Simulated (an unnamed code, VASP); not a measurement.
Two plane-wave programs on LiHF2

The input INCAR:

```
SYSTEM = LiHF2
PREC = Accurate
ENCUT = 520
EDIFF = 1E-7
ISMEAR = -1
SIGMA = 0.05
LREAL = .False.
LASPH = .True.
NELM = 60
ALGO = Normal
ISIF = 2
LWAVE = .False.
LCHARG = .False.
GGA = PE
NBANDS = 17
```

Contents of KPOINTS:

```
regular mesh
0
Gamma
  11 11 11
  0 0 0
```

The input POSCAR:

```
LiHF2
1.0
    1.4766989936      0.8525725615      4.3956080353
   -1.4766989936      0.8525725615      4.3956080353
    0.0000000000     -1.7051451230      4.3956080353
F Li H
2 1 1
Direct
    0.5866981200      0.5866981200      0.5866981200
    0.4133018800      0.4133018800      0.4133018800
    0.0000000000      0.0000000000      0.0000000000
    0.5000000000      0.5000000000      0.5000000000
```

Contents of input.yaml:

```yaml
crystal:
  lattice:
    - [1.4766989936, 0.8525725615, 4.3956080353]
    - [-1.4766989936, 0.8525725615, 4.3956080353]
    - [0.0, -1.705145123, 4.3956080353]
  atoms:
    - { symbol: F, position: [0.58669812, 0.58669812, 0.58669812] }
    - { symbol: F, position: [0.41330188, 0.41330188, 0.41330188] }
    - { symbol: Li, position: [0.0, 0.0, 0.0] }
    - { symbol: H, position: [0.5, 0.5, 0.5] }
hamiltonian:
  xc: pbe
  pseudopotentials: { kind: paw }
kpoints:
  mp_grid: { grid: [11, 11, 11] }
scf:
  occupations: { method: fermi_dirac, width: 0.05 }
output:
  forces: true
  stress: true
  eigenvalues: true
  write_density: true
  write_potential: true
  elf: true
  volumetric_format: npy
```

Change from the starting cell: volume scaled by 1.02.

Alike in both runs: task single point; functional PBE; k mesh 11 × 11 × 11; occupations fermi-dirac, width 0.05 eV; no spin polarisation.

|  | VASP | unnamed code |
| --- | --- | --- |
| version | VASP 6.6.1 | unnamed code |
| potentials or method | VASP PAW PBE potentials, release 64 (F, Li_sv, H) | unnamed-code PAW |
| plane-wave cutoff (eV) | 520 | 420 |
| valence electrons in the cell | 18 | 18 |

|  | VASP | unnamed code | unnamed code less VASP |
| --- | --- | --- | --- |
| gap on the k mesh at the Fermi level (eV) | 8.32 | 8.34 | +0.022 |
| least direct gap on the mesh (eV) | 8.52 | 8.54 | +0.022 |
| rms of the force components (eV/Å) | 0.008 | 0.034 | +0.0264 |

Atom by atom the forces differ by 0.026 eV/Å (rms over components). With one functional, cell and mesh, what is left measures potentials, basis and numerics.

Caveats: an odd mesh through Γ misses points on the zone boundary, where band edges often lie (VASP); odd divisions of the mesh miss points on the zone boundary, where band edges often lie, so the gap on the mesh can be too wide (unnamed code).

Cost of the runs:

|  | VASP | unnamed code |
| --- | --- | --- |
| wall time | not given | 1.9 s |
| run on | 1 core | 2 threads |
| processor | Intel Xeon Platinum 8488C (Sapphire Rapids) | Arm Neoverse V2 |
| launch command | `mpirun -np 1 vasp_std > vasp.out` | `dft run input.yaml --threads 2 --pin off --max-ram 5120MiB --backend cpu --events-out ev --progress --plain --runs-dir out` |

Each run was timed once on a shared host, so it is rough. A run may also have computed things that aren't shown. The unnamed code was a development build. These times show the scale of the cost.
